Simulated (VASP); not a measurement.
KNbO3: single point with PBE

KNbO3:

```
CELL_PARAMETERS angstrom
3.99600 0.00000 0.00000
0.00000 3.99600 0.00000
0.00000 0.00000 4.06300
ATOMIC_POSITIONS crystal
Nb 0.50816 0.49081 0.48803
K 0.97962 0.99450 0.01283
O 0.99869 0.49969 0.54087
O 0.49683 0.00634 0.53302
O 0.50103 0.49640 0.04788
```

The cell isn't the ideal one: atoms moved at random, drawn with an rms of 0.05 Å.

```json
{
 "Program": "VASP 6.6.1",
 "Task": "single point",
 "Functional": "PBE",
 "Potentials or basis": "VASP PAW PBE potentials, release 64 (Nb_sv, K_sv, O)",
 "Cutoff": "520 eV",
 "k mesh": "7 × 7 × 7",
 "Occupations": "fermi-dirac, width 0.05 eV",
 "Spin": "no spin polarisation"
}
```

- Pressure: 6.2 GPa
- Largest force: 1.483 eV/Å
- Band gap on the k mesh: 1.82 eV, indirect (least direct gap 2.60 eV)

Forces in eV/Å, atoms in the order of the input:
```
Nb  -0.160 -0.050  1.474
K    0.378  0.016 -0.067
O   -0.101  0.150 -0.064
O   -0.032 -0.279  0.083
O   -0.084  0.165 -1.426
```

Stress tensor (GPa, compression positive):
```
 2.52  0.01 -0.11
 0.01  3.82 -0.10
-0.11 -0.10 12.14
```

Levels at points of the mesh, in eV from the valence-band top:
```csv
k point,band 18,band 19,band 20,band 21,band 22,band 23
"(0.00, 0.00, 0.00)",-1.14,-0.87,-0.78,1.82,2.68,2.78
```

It took 2.3 min on 1 thread of Intel(R) Xeon(R) 6975P-C (Granite Rapids), with other jobs on the host, peak memory 0.38 GiB.

Caveat: an odd mesh through Γ misses points on the zone boundary, where band edges often lie.
